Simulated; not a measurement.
# Does relaxation matter for the field gradients of Si with Cd replacing Si?

Start: a supercell of Si (space group P6_3/mmc) built from a structure deposited in the COD, with all atoms left at the host's positions.

```
CELL_PARAMETERS angstrom
11.38440 0.00000 0.00000
-3.79480 6.57279 0.00000
0.00000 0.00000 12.70990
ATOMIC_POSITIONS crystal
Si 0.00000 0.00000 0.40620
Si 0.00000 0.50000 0.40620
Si 0.33333 0.00000 0.40620
Si 0.33333 0.50000 0.40620
Si 0.66667 0.00000 0.40620
Si 0.66667 0.50000 0.40620
Si 0.00000 0.00000 0.90620
Si 0.00000 0.50000 0.90620
Si 0.33333 0.00000 0.90620
Si 0.33333 0.50000 0.90620
Si 0.66667 0.00000 0.90620
Si 0.66667 0.50000 0.90620
Si 0.00000 0.00000 0.09380
Si 0.00000 0.50000 0.09380
Si 0.33333 0.00000 0.09380
Si 0.33333 0.50000 0.09380
Si 0.66667 0.00000 0.09380
Si 0.66667 0.50000 0.09380
Si 0.00000 0.00000 0.59380
Si 0.00000 0.50000 0.59380
Si 0.33333 0.00000 0.59380
Si 0.33333 0.50000 0.59380
Si 0.66667 0.00000 0.59380
Si 0.66667 0.50000 0.59380
Cd 0.11111 0.33333 0.34370
Si 0.11111 0.83333 0.34370
Si 0.44444 0.33333 0.34370
Si 0.44444 0.83333 0.34370
Si 0.77778 0.33333 0.34370
Si 0.77778 0.83333 0.34370
Si 0.22222 0.16667 0.84370
Si 0.22222 0.66667 0.84370
Si 0.55556 0.16667 0.84370
Si 0.55556 0.66667 0.84370
Si 0.88889 0.16667 0.84370
Si 0.88889 0.66667 0.84370
Si 0.11111 0.33333 0.15630
Si 0.11111 0.83333 0.15630
Si 0.44444 0.33333 0.15630
Si 0.44444 0.83333 0.15630
Si 0.77778 0.33333 0.15630
Si 0.77778 0.83333 0.15630
Si 0.22222 0.16667 0.65630
Si 0.22222 0.66667 0.65630
Si 0.55556 0.16667 0.65630
Si 0.55556 0.66667 0.65630
Si 0.88889 0.16667 0.65630
Si 0.88889 0.66667 0.65630
```

Atom numbers follow the list; atoms alike are taken as one site, whose name carries the number of the first.

The numbers come from a DFT calculation (PBE, plane waves and PAW, scalar-relativistic, 420 eV cutoff, Γ-centred 2×3×2 k-points, Fermi–Dirac smearing 0.01 eV, cell charge -2).

The largest force at the start is 1.7 eV/Å. Relaxing the ions at fixed cell moves them by 0.166 Å at most (atom 37, Si) and 0.055 Å rms.

```
site  atom  moved (Å)                   first shell before                    first shell after  V_zz before (10²¹ V/m²)  η before
 Si1     1      0.123  3 Si at 2.33–2.38 Å, 1 Cd at 2.33 Å  3 Si at 2.31–2.32 Å, 1 Cd at 2.47 Å                    -3.21      0.43
 Si2     2      0.109  1 Cd at 2.33 Å, 3 Si at 2.33–2.38 Å  3 Si at 2.29–2.32 Å, 1 Cd at 2.48 Å                    -2.61      0.69
 Si4     4      0.134  3 Si at 2.33–2.38 Å, 1 Cd at 2.33 Å  3 Si at 2.31–2.32 Å, 1 Cd at 2.46 Å                    -4.47      0.32
 Si6     6      0.072                  4 Si at 2.33–2.38 Å                  4 Si at 2.30–2.36 Å                     1.39      0.37
 Si7     7      0.035                  4 Si at 2.33–2.38 Å                  4 Si at 2.32–2.35 Å                     0.34      0.46
 Si8     8      0.033                  4 Si at 2.33–2.38 Å                  4 Si at 2.32–2.34 Å                     0.34      0.42
Si10    10      0.050                  4 Si at 2.33–2.38 Å                  4 Si at 2.33–2.34 Å                     0.34      0.10
Si13    13      0.067                  4 Si at 2.33–2.38 Å                  4 Si at 2.31–2.35 Å                     1.32      0.92
Si14    14      0.071                  4 Si at 2.33–2.38 Å                  4 Si at 2.31–2.35 Å                     1.32      0.81
Si16    16      0.081                  4 Si at 2.33–2.38 Å                  4 Si at 2.30–2.35 Å                    -1.47      0.98
Si19    19      0.039                  4 Si at 2.33–2.38 Å                  4 Si at 2.32–2.35 Å                    -0.11      0.57
Si22    22      0.044                  4 Si at 2.33–2.38 Å                  4 Si at 2.32–2.34 Å                     0.14      0.98
  Cd    25      0.083                  4 Si at 2.33–2.38 Å                  4 Si at 2.46–2.48 Å                    -5.13      0.81
Si30    30      0.058                  4 Si at 2.33–2.38 Å                  4 Si at 2.31–2.38 Å                    -1.34      1.00
Si37    37      0.166       3 Si at 2.33 Å, 1 Cd at 2.38 Å  3 Si at 2.30–2.31 Å, 1 Cd at 2.47 Å                    -3.11      0.02
Si46    46      0.039                  4 Si at 2.33–2.38 Å                  4 Si at 2.32–2.35 Å                     1.05      0.88
```

Task: How do the gradients change?

Result: 

| site | atom | V_zz after | η after | change of V_zz |
| --- | --- | --- | --- | --- |
| Si1 | 1 | -2.04 | 0.21 | +1.17 |
| Si2 | 2 | -1.43 | 0.46 | +1.18 |
| Si4 | 4 | -3.51 | 0.18 | +0.96 |
| Si6 | 6 | 1.48 | 0.89 | +0.09 |
| Si7 | 7 | -0.29 | 0.79 | – |
| Si8 | 8 | -0.27 | 0.50 | – |
| Si10 | 10 | -0.32 | 0.29 | – |
| Si13 | 13 | -1.11 | 0.28 | – |
| Si14 | 14 | -1.04 | 0.24 | – |
| Si16 | 16 | -1.27 | 0.17 | +0.20 |
| Si19 | 19 | 0.35 | 0.81 | – |
| Si22 | 22 | 0.37 | 0.89 | – |
| Cd | 25 | 7.77 | 0.13 | – |
| Si30 | 30 | 1.40 | 0.88 | – |
| Si37 | 37 | -2.34 | 0.03 | +0.77 |
| Si46 | 46 | -0.76 | 0.86 | – |

The largest change of V_zz along a kept axis is on Si2, from -2.61 to -1.43. The whole tensor moves most on Cd, by 3.92 along its most changed direction. In per cent, |V_zz| changes by -45 to -22 on Si (all sites that start above 2, bar those whose gradient vanishes or changes sign or whose main axis turns by over 40°). Where |V_zz| stays above 0.1 and the axes keep their order, η moves most on Si16, from 0.98 to 0.17. On Cd, Si30, Si13, Si14, Si46, Si7, Si10, Si8 and 3 more sites (not all in the table) the largest principal value lies along another axis in the second run, so the two V_zz can't be compared directly. The table leaves out 32 of the 48 sites, with |V_zz| up to 1.58; their tensors move by 0.67 at most along any direction. The statements above cover all sites. The host's own positions weren't relaxed first, so part of the change far from the defect can be the host's relaxation.

The run isn't spin-polarised, and a state with spin may lie lower. The defect repeats with the cell of 48 atoms, so it feels its images: sites between two images don't show the values beside a lone defect, and zeros or small values of η there can come from the images' arrangement. Si carries a gradient in the pure host already, so the values there aren't the defect's effect alone. A uniform background compensates the cell's charge. The defect cell has no gap above 0.1 eV on its mesh, so the values can hang on the smearing and the k-mesh. Without spin–orbit coupling (the program notes it for Cd) the gradients can shift by some per cent, and by up to a factor of two, as the program warns.
Before: The neighbours have not yet relaxed around the defect (largest force 1.7 eV/Å), so a real crystal will differ.

Timing: of two timed runs behind this (inputs of 48 atoms), the shorter took 3.8 min of wall time and the longer 8.4 min, on one thread of Arm Neoverse V1. Launch command: `dft run input.yaml --threads 1 --pin off --max-ram 3072MiB --backend cpu --events-out ev --progress --plain --runs-dir out`. The machines were shared, and the program was a development build.
